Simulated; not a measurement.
Field gradients of ScF3 with hydrogen replacing F from run to run

Cell of run 1: a cell of ScF3 (space group P6_3/mmc) built from a refined structure from the COD, with all atoms left at the host's positions.

```cif
data_Sc6HF17
_symmetry_space_group_name_H-M 'Amm2'
_symmetry_Int_Tables_number 38
_cell_length_a 8.0229
_cell_length_b 7.8163
_cell_length_c 13.5382
_cell_angle_alpha 90.000
_cell_angle_beta 90.000
_cell_angle_gamma 90.000
loop_
_atom_site_label
_atom_site_type_symbol
_atom_site_symmetry_multiplicity
_atom_site_Wyckoff_symbol
_atom_site_fract_x
_atom_site_fract_y
_atom_site_fract_z
Sc1 Sc 8 f 0.7500 0.2500 0.2500
Sc2 Sc 4 c 0.2500 0.5000 0.0000
H H 2 b 0.5000 0.5000 0.0012
F8 F 4 d 0.0000 0.2518 0.7506
F9 F 4 e 0.5000 0.2518 0.2494
F10 F 2 a 0.0000 0.5000 0.9988
F13 F 8 f 0.7512 0.3194 0.1065
F14 F 8 f 0.2512 0.3194 0.8935
F15 F 4 c 0.7512 0.5000 0.2870
F18 F 4 c 0.2512 0.5000 0.7130
```

One atom of each set is listed; the run and its k-mesh use a cell of 24 atoms with edges of 7.82, 7.82, 8.02 Å.

Relaxed positions (PBE, cell held):

Sc1 (0.7495, 0.2500, 0.2500)
Sc2 (0.2545, 0.5000, 0.9999)
H (0.5000, 0.5000, 0.0020)
F8 (0.0000, 0.2519, 0.7506)
F9 (0.5000, 0.2520, 0.2494)
F10 (0.0000, 0.5000, 0.9988)
F13 (0.7457, 0.3191, 0.1060)
F14 (0.2568, 0.3190, 0.8940)
F15 (0.7521, 0.5000, 0.2879)
F18 (0.2510, 0.5000, 0.7121)

All runs are DFT with the program (plane waves and PAW, scalar-relativistic unless spin–orbit coupling is named, Γ-centred meshes, Fermi–Dirac smearing where given) in this cell.

Run 1: PBE, atoms at the host's positions; 420 eV, 3×3×3 k-points, smearing 0.01 eV.
Run 2: PBE, atoms relaxed; 420 eV, 3×3×3 k-points, smearing 0.01 eV.
Run 3: r2SCAN, at the relaxed atoms; 500 eV, 3×3×3 k-points, smearing 0.01 eV.

```json
{"run": "1", "Sc2 V_zz (η)": "-0.97 (0.95)", "H V_zz (η)": "0.87 (0.01)", "F8 V_zz (η)": "5.89 (0.04)"}
```

The results of the other runs, out of order. V_zz in 10²¹ V/m²; 3 of the 10 sets of like atoms are followed.

```csv
result,Sc2 V_zz (η),H V_zz (η),F8 V_zz (η)
A,1.28 (0.62),0.96 (0.01),5.86 (0.08)
B,1.53 (0.48),0.99 (0.01),5.61 (0.10)
```

**Question.** Which result belongs to which run?

**Answer.** A is run 2, B is run 3. Taken one at a time, the positions of the atoms (as given or relaxed) move the tensors on these sites by up to 0.33 (largest principal value of the change, on Sc2), the functional (r2SCAN with its higher cutoff) by 0.26 (Sc2). On some sites the largest principal value moves to another axis from run to run, and the sign of V_zz can flip with it.

The defect repeats with the cell of 24 atoms, so it feels its images: sites between two images don't show the values beside a lone defect, and zeros or small values of η there can come from the images' arrangement. F and Sc carry a gradient in the pure host already, so the values there aren't the defect's effect alone. The relaxation keeps the site symmetry mm2 of the start, so the impurity can move only along its axis; a start off the site could end lower. In run 1 the atoms aren't at the calculated equilibrium (largest force 0.47 eV/Å).

Run times: 3 timed runs behind this (inputs of 24 atoms) needed 60 s to 2.5 min of wall time each, on one thread of Arm Neoverse V2. Launch command: `dft run input.yaml --threads 1 --pin off --max-ram 3072MiB --backend cpu --events-out ev --progress --plain --runs-dir out`. The machines were shared with other jobs. The program was a development build.
